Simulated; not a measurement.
The system is SiO2.

```
Si O
1.0
     8.27706    0.00000    0.00000
     0.00000    4.40434    2.48102
     0.00000   -4.40434    2.48102
Si O
4 8
Direct
  0.06267 0.65976 0.33133
  0.56267 0.33133 0.65976
  0.43733 0.65976 0.33133
  0.93733 0.33133 0.65976
  0.95668 0.96807 0.53467
  0.50000 0.39658 0.39658
  0.04332 0.53467 0.96807
  0.75000 0.42639 0.73877
  0.45668 0.53467 0.96807
  0.25000 0.73877 0.42639
  0.54332 0.96807 0.53467
  0.00000 0.39658 0.39658
```

The cell comes from a database or a generator and needn't be the stable form of this composition.

Base run:

```yaml
Program: an electronic-structure code
Functional: PBEsol
Potentials_or_basis: built-in PAW
Cutoff: 420 eV
Density_cutoff: 1680 eV
k_mesh: 4 × 6 × 6
Occupations: fermi-dirac, width 0.05 eV
Spin: no spin polarisation
```

Its results: band gap on the k mesh 5.78 eV, direct; pressure 2.2 GPa; largest force 0.147 eV/Å.

Task: The run is repeated on the same cell with these changes: functional from PBEsol to r2SCAN; cutoff from 420 eV to 500 eV; density cutoff from 1680 eV to 2000 eV. What comes out?

Result: Band gap on the k mesh 6.42 eV, direct; pressure 0.1 GPa; largest force 0.019 eV/Å.

r2SCAN gives the wider gap, since meta-GGAs in the generalised Kohn-Sham scheme recover part of the derivative discontinuity.

Caveats: the PAW data sets come from PBE, with cores solved anew for the run's functional, which leaves a small shift of forces and pressure.

Not every run made on this cell is shown here.

Wall time of the runs with 12 atoms in the input: r2SCAN band structure, 60 s; PBEsol band structure, 69 s. They ran on 4 threads of Arm Neoverse V1. Launch command: `dft run input.yaml --threads 4 --pin off --max-ram 11264MiB --backend cpu --events-out ev --progress --plain --runs-dir out`. The times give a sense of scale, and aren't a controlled comparison. The hosts were shared, so the times are rough. The program was a development build.
